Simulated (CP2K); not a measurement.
The system is MgBr2.

```
Br Mg
1.0
     3.81000    0.00000    0.00000
    -1.90500    3.29956    0.00000
     0.00000    0.00000    6.26000
Br Mg
2 1
Direct
  0.66667 0.33333 0.75000
  0.33333 0.66667 0.25000
  0.00000 0.00000 0.00000
```

Base run:

```yaml
Program: CP2K 2026.2
Functional: PBEsol
Potentials_or_basis: POTENTIAL_UZH Br GTH-PBE-q7, Mg GTH-PBE-q10; TZVP-MOLOPT-PBE-GTH basis
Density_cutoff: 19048 eV
k_mesh: 8 × 8 × 5
Occupations: fermi-dirac, width 0.05 eV
Spin: no spin polarisation
```

Its results: band gap on the k mesh 3.94 eV, direct.

Q: The run is repeated on the same cell with these changes: functional from PBEsol to TB-mBJ. What comes out?

A: Band gap on the k mesh 4.63 eV, direct.

Caveats: the basis of atomic orbitals isn't converged, which shifts pressures, moduli and gaps; this is a model potential without an energy functional, so only levels have meaning (some runs).

Wall-clock times with 3 atoms in the input: PBEsol band structure, 43 s; TB-mBJ band structure, 1.8 min. They ran on one thread of Intel Xeon Platinum 8488C (Sapphire Rapids). The times give a sense of scale, and aren't a controlled comparison. The hosts were shared, so the times are rough.
